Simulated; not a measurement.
Relaxing ZrS2

All numbers below come from an electronic-structure code, DFT PBE, scalar-relativistic, plane waves, PAW. Cutoff 420 eV, Γ-centred k mesh, Gaussian smearing, no spin polarisation in the final step.

A relaxed cell is given with its space group left out.

```xyz
3
Lattice="3.6852 0.0000 0.0000 -1.8426 3.1915 0.0000 0.0000 0.0000 6.7579" Properties=species:S:1:pos:R:3 pbc="T T T"
Zr    0.0000    0.0000    0.0000
S     1.8426    1.0638    5.3096
S     0.0000    2.1277    1.4483
```

Energies over the elements count from the elements' standard structures at the same level, with no empirical corrections.

Question: What space group does it have?

Answer: P-3m1 (No. 164). Conventional cell: a = 3.685 Å, c = 6.758 Å. Zr has 6 S at 2.57 Å; S is coordinated by 3 Zr at 2.57 Å.

Question: What is its formation energy per atom?

Answer: -1.566 eV/atom.

Question: Is it a metal?

Answer: No, the gap on the 12×12×4 mesh is 1.14 eV.

The final run used a 12×12×4 mesh on its 3-atom cell and 0.02 eV smearing. No dispersion correction is applied, so the spacing between layers, chains or molecules is poorly fixed, and with it the volume and density.

Cost: 3 runs of about 0.73 core-minutes in all, on Intel Xeon 6975P-C (Granite Rapids) (shared hosts).